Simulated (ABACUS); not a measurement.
Crystal: ScS.

```
Sc S
1.0
     0.00000    2.58300    2.58300
     2.58300    0.00000    2.58300
     2.58300    2.58300    0.00000
Sc S
1 1
Cartesian
  2.5830 2.5830 2.5830
  0.0000 0.0000 0.0000
```

```yaml
Program: ABACUS 3.10.1
Task: single point
Functional: PBE
Potentials_or_basis: PseudoDojo NC SR 0.4.1 PBE standard
Cutoff: 1361 eV
Density_cutoff: 5442 eV
Basis: DZP LCAO (the cutoffs set its grid)
k_mesh: 9 × 9 × 9
Occupations: fermi-dirac, width 0.05 eV
Spin: no spin polarisation
```

On this cell: pressure 3.7 GPa; largest force zero by symmetry; band gap on the k mesh none (metal or under the smearing width).

The same run follows on a disturbed copy (atoms moved at random, drawn with an rms of 0.05 Å):

```xyz
2
Lattice="0.0000 2.5830 2.5830 2.5830 0.0000 2.5830 2.5830 2.5830 0.0000" Properties=species:S:1:pos:R:3 pbc="T T T"
Sc    2.6278    2.6161    2.5833
S     0.0007   -0.0231    0.0113
```

Task: What does the disturbed cell give?

Result: The energy (extrapolated to zero smearing) moves by +9.7 meV/atom; pressure 4.0 GPa; largest force 0.539 eV/Å; band gap on the k mesh none (metal or under the smearing width).

Forces in eV/Å, atoms in the order of the input:
```
Sc  -0.329 -0.420  0.081
S    0.329  0.420 -0.081
```

Stress tensor (GPa, compression positive):
```
 4.06 -0.08  0.02
-0.08  4.30  0.02
 0.02  0.02  3.68
```

Caveats: the atomic orbitals were generated for these runs and aren't a published set; the basis of atomic orbitals isn't converged, which shifts pressures, moduli and gaps.

Cost: of two timed runs behind this (PBE single point; inputs of 2 atoms), the shorter needed 6.5 s of wall time and the longer 13 s, on 4 MPI ranks of AMD EPYC 7B13 (Zen 3). Launch command: `OMP_NUM_THREADS=1 mpirun -np 4 abacus > log`. The hosts were shared, so the times are rough.
